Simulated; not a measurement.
Bi2S2O:

```
Bi S O
1.0
     3.95410    0.00000    0.00000
     0.00000    3.95410    0.00000
     0.00000    0.00000   14.05058
Bi S O
4 4 2
Direct
  0.00000 0.50000 0.41091
  0.50000 0.00000 0.58909
  0.50000 0.00000 0.13350
  0.00000 0.50000 0.86650
  0.50000 0.00000 0.31251
  0.00000 0.50000 0.68749
  0.00000 0.50000 0.10569
  0.50000 0.00000 0.89431
  0.50000 0.50000 0.50000
  0.00000 0.00000 0.50000
```

The cell comes from a database or a generator and needn't be the stable form of this composition.

Base run:

```yaml
Program: an electronic-structure code
Functional: LDA
Potentials_or_basis: built-in PAW
Cutoff: "420 eV (not typed: the program's choice for these potentials)"
k_mesh: 7 × 7 × 2
Occupations: fermi-dirac, width 0.05 eV
Spin: no spin polarisation
```

Its results: band gap on the k mesh 1.07 eV, direct; pressure -3.5 GPa; largest force 0.097 eV/Å.

The run is repeated on the same cell with these changes: functional from LDA to PBEsol. What comes out?

Band gap on the k mesh 1.09 eV, direct; pressure -1.4 GPa; largest force 0.131 eV/Å.

PBEsol binds less tightly than LDA, so the same cell stands under more pressure.

Caveats: the k mesh misses the band edges, so the gap on the mesh is wider than the one along the path; spin-orbit coupling is left out, which as a rule narrows the gap of such compounds by several tenths of an eV; the PAW data sets come from PBE, with cores solved anew for the run's functional, which leaves a small shift of forces and pressure; this functional lacks dispersion, which binds the layers, so the pressure and a relaxed spacing across them are unreliable (some runs).

Wall-clock times with 10 atoms in the input: PBEsol band structure, 8.4 s; LDA band structure, 14 s. They ran on 4 threads of Intel Xeon 6975P-C (Granite Rapids). Launch command: `dft run input.yaml --threads 4 --pin off --max-ram 11264MiB --backend cpu --events-out ev --progress --plain --runs-dir out`. Each time covers all that its run computed. The hosts were shared with other jobs. The program was a development build.
